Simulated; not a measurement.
input.yaml

```yaml
crystal:
  lattice:
    - [1.835476224, 1.0597126919, 7.202949577]
    - [-1.835476224, 1.0597126919, 7.202949577]
    - [0.0, -2.119425384, 7.202949577]
  atoms:
    - { symbol: Sr, position: [0.232830195, 0.232830195, 0.232830195] }
    - { symbol: Sr, position: [0.767169805, 0.767169805, 0.767169805] }
    - { symbol: "N", position: [0.5, 0.5, 0.5] }
    - { symbol: Cl, position: [0.0, 0.0, 0.0] }
basis:
  ecutwfc: 420
kpoints:
  mp_grid: { grid: [9, 9, 9] }
hamiltonian:
  xc: pbe
scf:
  occupations: { method: gaussian, width: 0.02 }
output:
  forces: true
  stress: true
  eigenvalues: true
```

Run as
```bash
dft run input.yaml --threads 1 --pin off --max-ram 1331MiB --backend cpu --events-out ev --progress --plain --runs-dir out
```

Theory: DFT PBE, scalar-relativistic, plane waves, PAW.

Part of what the program printed, abridged (iterations and final results):

```
SCF iter   1: F=—  HF=-8557.333161 eV  |F-HF|=—  |Δ(HF+E_count)|=         —  Δρ=1.86e-3  dr2=7.07e-3  ethr=1.77e-3  ⟨swp⟩=10.4  Hψ=11564  notcnv=0
SCF iter   2: F=—  HF=-8557.332977 eV  |F-HF|=—  |Δ(HF+E_count)|=   1.84e-4  Δρ=1.53e-3  dr2=1.89e-3  ethr=2.21e-5  ⟨swp⟩=3.0  Hψ=4184  notcnv=0
SCF iter   3: F=—  HF=-8557.332718 eV  |F-HF|=—  |Δ(HF+E_count)|=   2.58e-4  Δρ=4.90e-4  dr2=3.29e-4  ethr=5.92e-6  ⟨swp⟩=2.0  Hψ=2322  notcnv=0
SCF iter   4: F=—  HF=-8557.332722 eV  |F-HF|=—  |Δ(HF+E_count)|=   3.49e-6  Δρ=1.37e-4  dr2=3.86e-5  ethr=1.03e-6  ⟨swp⟩=2.5  Hψ=2856  notcnv=0
SCF iter   5: F=—  HF=-8557.332717 eV  |F-HF|=—  |Δ(HF+E_count)|=   4.76e-6  Δρ=8.15e-5  dr2=8.29e-6  ethr=1.21e-7  ⟨swp⟩=2.6  Hψ=2746  notcnv=0
SCF iter   6: F=—  HF=-8557.332717 eV  |F-HF|=—  |Δ(HF+E_count)|=   2.29e-7  Δρ=1.97e-5  dr2=4.89e-7  ethr=2.59e-8  ⟨swp⟩=2.0  Hψ=2879  notcnv=0
SCF iter   7: F=-8557.332717 eV  HF=-8557.332717 eV  |F-HF|=2.52e-8  |Δ(HF+E_count)|=   1.07e-8  Δρ=5.27e-6  dr2=3.84e-8  ethr=3.13e-10  ⟨swp⟩=7.0  Hψ=8688  notcnv=0
SCF 1 converged in 7 iterations: F = -8557.332717 eV  dr2 = 3.84e-8
SCF converged after 7 iterations
Free energy (F): -8557.332717 eV
Harris-Foulkes:  -8557.332717 eV  (|F-HF|=2.52e-8)
Internal energy: -8557.332717 eV  (E = F + TS)
E sigma→0 (E₀):  -8557.332717 eV
Fermi energy:    9.542543 eV
--- Per-component energies (eV) ---
  E_band       = -133.495207
  E_kinetic    = 788.352165
  E_local      = -1590.292586  (includes V_loc(G=0)·N_el)
  E_nonlocal   = 478.304743
  E_hartree    = 407.315204
  E_xc         = -518.090502
  E_vxc        = -528.169551  (∫ρ·V_xc dr)
  E_paw        = -6175.261174  (= ΣΔE_a)
  E_vpaw       = -96.322352  (= ΣTr[D̂ρ^β])
  E_aug_tail   = 0.000177  (compensation charges beyond the density's cutoff)
  E_ewald      = -1947.660743
  E_smearing   =  0.000000  (= −TS)
--- Forces (eV/Å), atoms counted from 1 ---
  atom   1  Sr     0.00000000     0.00000000    -0.74986373
  atom   2  Sr     0.00000000     0.00000000     0.74986373
  atom   3  N      0.00000000     0.00000000     0.00000000
  atom   4  Cl     0.00000000     0.00000000     0.00000000
--- Stress (GPa, compression-positive) ---
        8.367806       0.000000       0.000000
        0.000000       8.367806       0.000000
        0.000000       0.000000       0.798400
  P = ⅓ Tr σ = 5.8447 GPa (58.447 kbar)
--- Band table (eV; the first three rows and the last of 85) ---
  k-point 0: bands = ["-25.1110", "-25.0317", "-8.7450", "-7.0243", "-6.9891", "-6.8991", "-6.8991", "-6.8442", "-6.8442", "-1.6636", "3.2544", "4.7872", "4.7872", "7.5495", "8.7125", "8.7125", "10.7638", "12.0597", "13.2554", "13.2554"]
  k-point 1: bands = ["-25.0999", "-25.0250", "-8.6757", "-7.2608", "-7.0525", "-6.9287", "-6.9285", "-6.8553", "-6.7025", "-1.6478", "3.3166", "4.5248", "4.7372", "7.6288", "8.4468", "8.7194", "11.2038", "12.3852", "12.7392", "13.5710"]
  k-point 2: bands = ["-25.0709", "-25.0086", "-8.4981", "-7.5559", "-7.2788", "-6.9953", "-6.9526", "-6.8899", "-6.6216", "-1.6121", "3.4297", "3.9108", "4.6131", "7.8444", "8.1599", "8.7292", "11.6450", "12.2487", "12.9718", "13.5469"]
  k-point 84: bands = ["-25.0969", "-25.0280", "-8.5307", "-7.7258", "-6.9855", "-6.9313", "-6.9308", "-6.8530", "-6.4129", "-1.6998", "3.3907", "4.5121", "4.7440", "7.2858", "8.5471", "8.6638", "12.0579", "12.3565", "12.7207", "13.7380"]
```

The run converged.

Time and hardware: the PBE single point behind this (4 atoms in its input) took 7.1 s on one thread (processor not recorded). The program was a development build.
